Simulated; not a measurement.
# MgSe: the effect of functional

Crystal: MgSe.

```
CELL_PARAMETERS angstrom
0.00000 3.00800 3.00800
3.00800 0.00000 3.00800
3.00800 3.00800 0.00000
ATOMIC_POSITIONS crystal
Se 0.75000 0.75000 0.75000
Mg 0.00000 0.00000 0.00000
```

The cell comes from a database or a generator and needn't be the stable form of this composition.

The cell isn't the ideal one: volume scaled by 1.04.

Alike in all runs:

```yaml
Program: an electronic-structure code
Task: single point
Potentials_or_basis: all-electron LAPW, scalar-relativistic
Cutoff: 218 eV (chosen from the basis error)
Basis_error_allowed: 0.001 eV/atom
k_mesh: 8 × 8 × 8
Occupations: fermi-dirac, width 0.05 eV
Spin: no spin polarisation
```

| functional | gap on the mesh (eV) | pressure (GPa) |
| --- | --- | --- |
| LDA | ? | ? |
| PBEsol | 2.36 | -1.7 |
| r2SCAN | 3.18 | -1.6 |

What does the run with functional LDA give?

gap on the mesh 2.24 eV; pressure -3.2 GPa.

Wall times with 2 atoms in the input: LDA single point, 9.6 s; r2SCAN single point, 10 s; PBEsol single point, 12 s. They ran on one thread of Intel Xeon at 2.7 GHz. This isn't a like-for-like benchmark. The hosts were shared with other jobs. The program was a development build.
